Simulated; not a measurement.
SnO₂: settings compared

Launch command:

```bash
dft run input.yaml --threads 1 --pin off --max-ram 2560MiB --backend cpu --events-out ev --progress --plain --runs-dir out
```

Input:

```yaml
crystal:
  lattice:
    - [4.78749008, 0.0, 0.0]
    - [0.0, 4.78749008, 0.0]
    - [0.0, 0.0, 3.22207536]
  atoms:
    - { symbol: Sn, position: [0.0, 0.0, 0.0] }
    - { symbol: Sn, position: [0.5, 0.5, 0.5] }
    - { symbol: O, position: [0.3053, 0.3053, 0.0] }
    - { symbol: O, position: [0.1947, 0.8053, 0.5] }
    - { symbol: O, position: [0.6947, 0.6947, 0.0] }
    - { symbol: O, position: [0.8053, 0.1947, 0.5] }
  symmetry: { tolerance: 0.0003 }
kpoints:
  mp_grid: { grid: [4, 4, 6], shift: [0, 0, 0] }
magnetization:
  spin_polarized: false
scf:
  occupations: { method: methfessel_paxton, width: 0.0475 }
hamiltonian:
  pseudopotentials: { kind: paw }
  xc: r2scan
basis:
  ecutwfc: 500
output:
  forces: true
  stress: true
  eigenvalues: true
  write_density: true
  write_potential: true
  elf: true
  volumetric_format: npy
```

Origin of the cell: a database entry, scaled a little.

Output of this run (shortened):

```
SCF iter   1: F=—  HF=-14352.311633 eV  Δρ=1.03e-2  dr2=5.75e-2  dr2_τ=2.55e-1  defer=2
SCF iter   2: F=—  HF=-14352.410028 eV  S|Δr|=    0.00e0  Δρ=6.09e-3  dr2=1.51e-2  dr2_τ=1.03e-3  defer=42
SCF iter   3: F=—  HF=-14352.408961 eV  S|Δr|=    0.00e0  Δρ=8.92e-4  dr2=5.78e-4  dr2_τ=1.16e-4  defer=42
SCF iter   4: F=—  HF=-14352.409025 eV  S|Δr|=    0.00e0  Δρ=3.05e-4  dr2=5.14e-5  dr2_τ=4.98e-6  defer=42
SCF iter   5: F=—  HF=-14352.409027 eV  S|Δr|=    0.00e0  Δρ=1.15e-4  dr2=1.20e-5  dr2_τ=6.66e-7  defer=42
SCF iter   6: F=—  HF=-14352.409024 eV  S|Δr|=    0.00e0  Δρ=5.66e-5  dr2=2.59e-6  dr2_τ=7.65e-8  defer=42
SCF iter   7: F=-14352.409024 eV  HF=-14352.409024 eV  S|Δr|=    0.00e0  Δρ=7.20e-6  dr2=3.70e-8  dr2_τ=1.97e-9
SCF 1 converged in 7 iterations: F = -14352.409024 eV  dr2 = 3.70e-8
SCF converged after 7 iterations
Stability not checked: this state was not tested for a lower state beside it, because cold or Methfessel-Paxton smearing, or corrected tetrahedra, fill the levels in a way that the test cannot read (fill_not_monotonic; […]
Free energy (F): -14352.409024 eV
Harris-Foulkes:  -14352.409024 eV  (|F-HF|=1.61e-8)
Internal energy: -14352.409024 eV  (E = F + TS)
E sigma→0 (E₀):  -14352.409024 eV
Fermi energy:    9.385964 eV
--- Per-component energies (eV) ---
  E_band       = -178.633245
  E_kinetic    = 1083.076162
  E_local      = -2917.566387  (includes V_loc(G=0)·N_el)
  E_nonlocal   = 131.175654
  E_hartree    = 1511.824946
  E_xc         = -1035.113355
  E_vxc        = -621.763401  (∫ρ·V_xc dr)
  E_paw        = -8985.584923  (= ΣΔE_a)
  E_vpaw       = -916.527941  (= ΣTr[D̂ρ^β])
  E_aug_tail   = 0.004070  (compensation charges beyond the density's cutoff)
  E_vtau       = 39.314623  (kinetic-family band-sum trace: ∫τ·v_τ [+ j·A + Jᵃ·Aᵃ] dr)
  E_ewald      = -4141.568066
  E_core_change = 1.342876  (= ΣΔE_core)
  E_smearing   = 0.000000  (= −TS)
  Σ components = -14352.409024   (vs F -14352.409024, Δ=0.00e0)
--- Forces (eV/Å), atoms counted from 1 ---
  atom   1  Sn     0.000000    -0.000000    -0.000000
  atom   2  Sn     0.000000    -0.000000    -0.000000
  atom   3  O      0.108352     0.108352     0.000000
  atom   4  O     -0.108352     0.108352    -0.000000
  atom   5  O     -0.108352    -0.108352    -0.000000
  atom   6  O      0.108352    -0.108352     0.000000
  max |Σ_I F_I| component: 2.78e-17 eV/Å
--- Stress (GPa, compression-positive) ---
       -3.477205       0.000000       0.000000
        0.000000      -3.477205       0.000000
        0.000000       0.000000      -4.829181
  P = ⅓ Tr σ = -3.9279 GPa (-39.279 kbar)
```

The same input was run again with these changes:

1. `scf.algorithm` default → direct_min
2. `scf.n_extra_bands` default → 1; `crystal.symmetry` { tolerance: 0.0003 } → { detect: false }; `basis.ecutwfc` 500 → "550 eV"
3. `scf.eigensolver.kind` default → davidson
4. `scf.NELM` default → 400; `scf.max_iter` default → 50

```json
{"run": "base", "end": "converged", "SCF iterations": "7", "P (GPa)": "-3.93", "max force component (eV/Å)": "0.108", "moment (μB)": "–", "ΔE(σ→0) (meV/atom)": "0"}
{"run": "1", "end": "converged", "SCF iterations": "7", "P (GPa)": "-3.93", "max force component (eV/Å)": "0.108", "moment (μB)": "–", "ΔE(σ→0) (meV/atom)": "0.00"}
{"run": "2", "end": "converged", "SCF iterations": "7", "P (GPa)": "-3.94", "max force component (eV/Å)": "0.108", "moment (μB)": "–", "ΔE(σ→0) (meV/atom)": "-0.99"}
{"run": "3", "end": "converged", "SCF iterations": "7", "P (GPa)": "-3.93", "max force component (eV/Å)": "0.108", "moment (μB)": "–", "ΔE(σ→0) (meV/atom)": "0.00"}
{"run": "4", "end": "input refused", "SCF iterations": "0", "P (GPa)": "–", "max force component (eV/Å)": "–", "moment (μB)": "–", "ΔE(σ→0) (meV/atom)": "–"}
```

Energies are compared only where functional, datasets, charge and starting cell are the same.

The base run ran for 9.4 s on 1 thread of Arm Neoverse V2, on a shared host, peak memory 0.48 GiB, from the program's own first density.
